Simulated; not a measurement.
HfSiSe: the effect of dispersion

HfSiSe:

```
Hf Se Si
1.0
     3.63000    0.00000    0.00000
     0.00000    3.63000    0.00000
     0.00000    0.00000    8.32000
Hf Se Si
2 2 2
Direct
  0.50000 0.00000 0.74100
  0.00000 0.50000 0.25900
  0.50000 0.00000 0.38500
  0.00000 0.50000 0.61500
  0.50000 0.50000 0.00000
  0.00000 0.00000 0.00000
```

Alike in all runs:

| Item | Value |
| --- | --- |
| Program | unnamed code |
| Task | relaxation of cell and atoms |
| Functional | PBE |
| Potentials or basis | built-in PAW |
| Cutoff | 420 eV (not typed: the program's choice for these potentials) |
| k mesh | 7 × 7 × 4 |
| Occupations | fermi-dirac, width 0.05 eV |
| Spin | no spin polarisation |

Each run relaxes the cell or the atoms first.

```tsv
dispersion	relaxed volume (Å³/atom)	relaxed volume (Å³/atom)
none	?	?
D3(BJ)	17.63	17.63
D3(BJ)-ATM	17.72	17.72
D4	17.80	17.80
```

What does the run with dispersion none give?

Relaxed volume 18.31 Å³/atom; relaxed volume 18.31 Å³/atom.

Caveats: the plane-wave basis is chosen anew once the cell has moved, so the energies of steps on either side of that aren't comparable; pairwise dispersion overbinds metals, which lowers pressure and volume (some runs).

Timing: 4 timed runs behind this (inputs of 6 atoms) took 58 to 70 s of wall time each, on 2 threads of Arm Neoverse V1. Among them: PBE+D4 cell relaxation, 58 s; PBE cell relaxation, 64 s; PBE+D3(BJ) cell relaxation, 70 s. Each time covers all that its run computed. The hosts were shared, and the program was a development build.
